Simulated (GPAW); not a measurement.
Crystal: TaCuN2.

```
Ta Cu N
1.0
     1.56800    0.90529    5.81267
    -1.56800    0.90529    5.81267
     0.00000   -1.81057    5.81267
Ta Cu N
1 1 2
Direct
  0.50000 0.50000 0.50000
  0.00000 0.00000 0.00000
  0.88100 0.88100 0.88100
  0.11900 0.11900 0.11900
```

Program: GPAW 26.7.0. Alike in all runs: no spin polarisation; cell as given; smearing fermi-dirac 0.05 eV.

**Question.** Order these runs on this cell by their pressure, lowest first.
A. level r2SCAN; potentials or basis GPAW PAW data sets (gpaw-data 1.2.1), pw; k mesh 7 × 7 × 7; cutoff (eV) 800; maxiter 150; band path GLB1,BZGX,QFP1Z,LP; band points 60; ranks 4
B. level LDA; potentials or basis the program's PAW data sets (release 1.2.1) made for this functional, pw; k mesh 8 × 8 × 8; cutoff (eV) 600; maxiter 120; convergence default
C. level LDA; potentials or basis the program's PAW data sets (release 1.2.1) made for this functional, pw; k mesh 7 × 7 × 7; cutoff (eV) 800; maxiter 150; band path GLB1,BZGX,QFP1Z,LP; band points 60
D. level PBEsol; potentials or basis PAW data sets generated in the run's folder for this functional, pw; k mesh 7 × 7 × 7; cutoff (eV) 800; maxiter 150; band path GLB1,BZGX,QFP1Z,LP; band points 60

**Answer.** B (5.6 GPa), C (11.0 GPa), D (17.8 GPa), A (20.8 GPa).

Caveats: the cutoff is short for stress and forces, so pressures can be off by a GPa or more (some runs); the PAW data sets were made with another functional, which shifts forces and pressure a little (some runs).

Not every run made on this cell is shown here.

Wall time of the runs with 4 atoms in the input: LDA single point, 3.4 min on one thread; r2SCAN band structure, 4.4 min on 4 MPI ranks; PBEsol band structure, 5.8 min on one thread; LDA band structure, 10 min on one thread. They ran on various Arm Neoverse and Intel Xeon processors. The times give a sense of scale, and aren't a controlled comparison. The hosts were shared with other jobs.
